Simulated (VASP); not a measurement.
# Find the fault: PbSe, RPA pressure from two volumes

PbSe, Fm-3m (no. 225), 2 atoms in the cell. PBE, RPA total energies; PAW potentials Pb_d_GW, Se_GW (PBE set).

The run ends normally, but its results are wrong: RPA pressure -22.90 in place of -3.46 GPa.

The input:

INCAR.step1:
```
SYSTEM = PbSe
ALGO = Normal
EDIFF = 0.01
ENCUT = 250
GGA = PE
ISMEAR = 0
KPAR = 4
LASPH = .TRUE.
LCHARG = .FALSE.
LREAL = .FALSE.
LWAVE = .TRUE.
PREC = Accurate
SIGMA = 0.05
```

INCAR.step2:
```
SYSTEM = PbSe
AEXX = 1.0
AGGAC = 0.0
ALDAC = 0.0
ALGO = Eigenval
EDIFF = 0.01
ENCUT = 250
GGA = PE
HFRCUT = -1
ISMEAR = 0
KPAR = 4
LASPH = .TRUE.
LCHARG = .FALSE.
LHFCALC = .TRUE.
LREAL = .FALSE.
LWAVE = .FALSE.
NELM = 1
PREC = Accurate
PRECFOCK = Fast
SIGMA = 0.05
```

INCAR.step3:
```
SYSTEM = PbSe
ALGO = ACFDT
EDIFF = 0.01
ENCUT = 250
ESF_SPLINES = .TRUE.
GGA = PE
ISMEAR = 0
LASPH = .TRUE.
LCHARG = .FALSE.
LREAL = .FALSE.
LWAVE = .FALSE.
NOMEGA = 12
PREC = Accurate
PRECFOCK = Fast
SIGMA = 0.05
```

KPOINTS.step1:
```
Automatic mesh
0
Gamma
  6 6 6
  0 0 0
```

KPOINTS.step3:
```
Automatic mesh
0
Gamma
  2 2 2
  0 0 0
```

POSCAR.step1:
```
PbSe
1.0
    0.0000000000      3.0297322296      3.0297322296
    3.0297322296      0.0000000000      3.0297322296
    3.0297322296      3.0297322296      0.0000000000
Pb Se
1 1
Direct
    0.0000000000      0.0000000000      0.0000000000
    0.5000000000      0.5000000000      0.5000000000
```

POSCAR.step4:
```
PbSe
1.0
    0.0000000000      3.0909554363      3.0909554363
    3.0909554363      0.0000000000      3.0909554363
    3.0909554363      3.0909554363      0.0000000000
Pb Se
1 1
Direct
    0.0000000000      0.0000000000      0.0000000000
    0.5000000000      0.5000000000      0.5000000000
```

Commands (each step's output is kept before the next begins):
```
cat potpaw_PBE.64/Pb_d_GW/POTCAR potpaw_PBE.64/Se_GW/POTCAR > POTCAR
cp INCAR.step1 INCAR
cp KPOINTS.step1 KPOINTS
cp POSCAR.step1 POSCAR
mpirun -np 4 vasp_std > vasp.out
cp INCAR.step2 INCAR
mpirun -np 4 vasp_std > vasp.out
rm WAVECAR CHG
cp INCAR.step3 INCAR
cp KPOINTS.step3 KPOINTS
mpirun -np 4 vasp_std > vasp.out
rm WAVECAR CHG
cp INCAR.step1 INCAR
cp KPOINTS.step1 KPOINTS
cp POSCAR.step4 POSCAR
mpirun -np 4 vasp_std > vasp.out
cp INCAR.step2 INCAR
mpirun -np 4 vasp_std > vasp.out
rm WAVECAR CHG
cp INCAR.step3 INCAR
cp KPOINTS.step3 KPOINTS
mpirun -np 4 vasp_std > vasp.out
```

## Answer

Cause: loose self-consistency before the correlation step.

Changes that mend it:
```
(all steps)
- EDIFF = 0.01
+ EDIFF = 1e-08
```

The working inputs serve as the yardstick here. Their own meshes and cutoffs needn't be converged.

Timing: 3 timed runs behind this (inputs of 2 atoms) took 5 min to 4.5 h of wall time each, on 4 MPI ranks of Intel Xeon Platinum 8259CL (Skylake/Cascade Lake). Among them: PBE relaxation, 4.5 h. The hosts were shared with other jobs, which can slow a run.
